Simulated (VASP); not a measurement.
# From VASP inputs to the unnamed code: InGaN2 (strained database structure)

INCAR

```
ISIF = 2
EDIFF = 1E-7
NSW = 0
PREC = Accurate
SIGMA = 0.02
IBRION = -1
LELF = .TRUE.
LREAL = .FALSE.
GGA = PE
NBANDS = 26
LASPH = .TRUE.
ISMEAR = -1
LWAVE = .FALSE.
LCHARG = .TRUE.
NELM = 120
ENCUT = 520
```

KPOINTS

```
KPOINTS created by Atomic Simulation Environment
0
Gamma
12 12 6
0 0 0
```

KPOINTS_OPT

```
special points
6
Reciprocal
0.0000000000 0.0000000000 0.0000000000 1
0.5000000000 0.0000000000 0.0000000000 1
0.3333333333 0.3333333333 0.0000000000 1
0.0000000000 0.0000000000 0.5000000000 1
0.5000000000 0.0000000000 0.5000000000 1
0.3333333333 0.3333333333 0.5000000000 1
```

POSCAR

```
In Ga N
 1.0000000000000000
     3.2256816717996202    0.0000000000000000    0.0000000000000000
    -1.6128408358998101    2.7935222723003292    0.0000000000000000
     0.0000000000000000    0.0000000000000000    5.6336503222000003
 In  Ga  N
   1   1   2
Cartesian
 -0.0000000000000001  0.0000000000000000  5.5745877334731917
  1.6128408358998099  0.9311740907667762  2.7716049247278902
  1.6128408358998099  0.9311740907667762  0.8645151273798894
 -0.0000000000000001 -0.0000000000000000  3.4176771424488641
```

VASP ran with the recommended PBE PAW datasets (36 valence electrons in the cell).

Question: Translate these files to an unnamed-code input.

Answer: 

```yaml
crystal:
  lattice:
    - [3.2256816718, 0.0, 0.0]
    - [-1.6128408359, 2.7935222723, 0.0]
    - [0.0, 0.0, 5.6336503222]
  atoms:
    - { symbol: In, position: [0.0, 0.0, 0.9895161067] }
    - { symbol: Ga, position: [0.6666666667, 0.3333333333, 0.4919731908] }
    - { symbol: "N", position: [0.6666666667, 0.3333333333, 0.1534555888] }
    - { symbol: "N", position: [0.0, 0.0, 0.6066541136] }
kpoints:
  mp_grid: { grid: [12, 12, 6] }
  band_path:
    path:
      - [0.0, 0.0, 0.0]
      - [0.5, 0.0, 0.0]
      - [0.3333333333, 0.3333333333, 0.0]
      - [0.0, 0.0, 0.5]
      - [0.5, 0.0, 0.5]
      - [0.3333333333, 0.3333333333, 0.5]
    npoints: 1
hamiltonian:
  xc: pbe
scf:
  occupations: { method: fermi_dirac, width: 0.02 }
  n_extra_bands: 5
output:
  forces: true
  stress: true
  eigenvalues: true
  write_density: true
  write_potential: true
  elf: true
  volumetric_format: npy
```

Other inputs would serve too.

```csv
,VASP,unnamed code
gap between bands v and c,0.23 eV,0.24 eV
least direct gap,0.23 eV,0.24 eV
pressure,14.6 GPa,14.5 GPa
largest force,0.12 eV/Å,0.12 eV/Å
```

Each program uses its own PAW datasets. VASP's cell holds 36 valence electrons and the unnamed code's 36. The unnamed code's stress includes a Pulay correction; VASP's doesn't.

Time and hardware: the PBE single point behind this (4 atoms in its input) took 91 s on one MPI rank of Intel Xeon Platinum 8488C. Command: `mpirun -np 1 vasp_std`. The host was shared with other jobs, which can slow a run.
